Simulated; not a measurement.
**How the gradients follow the element M in K3H5Pt and its analogues**

All values are calculated (DFT, r2SCAN, plane waves and PAW, scalar-relativistic, 500 eV cutoff), not measured. The cells come from the Materials Project (computed, not necessarily observed phases), with the atoms as given. Spin–orbit coupling is left out, which moves gradients at and beside heavy atoms (Cs, Pt) by some per cent and at some sites by far more. All compounds take space group P4/mbm with the same Wyckoff sites and nearly the same cell shape, and differ in the element M (K, Rb, Cs). Sites are named by their Wyckoff letter. V_zz in 10²¹ V/m².

```csv
M,compound,source,cell edges (Å),first shell of H on k,H on k: V_zz (η),Pt on d: V_zz (η),M on h: V_zz (η)
K,K3H5Pt,MP,"7.360, 5.714",1 Pt at 1.65 Å; also 5 K at 2.72–3.18 Å,?,?,?
Rb,Rb3H5Pt,MP,"7.734, 5.955",1 Pt at 1.65 Å; also 5 Rb at 2.92–3.35 Å,1.29 (0.04),71.1 (0.06),-2.64 (0.33)
Cs,Cs3H5Pt,MP,"8.164, 6.247",1 Pt at 1.65 Å; also 3 Cs at 3.13–3.15 Å,1.28 (0.04),70.6 (0.06),-4.07 (0.48)
```

(1) Estimate the values withheld for K3H5Pt.

Results:

(1) H on k: 1.32 (0.04); Pt on d: 72.1 (0.05); K on h: -1.20 (0.20).

Timing: 3 timed runs behind this (inputs of 18 atoms) took 29 s to 2 min of wall time each, on one thread of various Arm Neoverse and Intel Xeon processors. Launch command: `dft run input.yaml --threads 1 --pin off --max-ram 2560MiB --backend cpu --events-out ev --progress --plain --runs-dir out`. The hosts were shared with other jobs. The program was a development build.
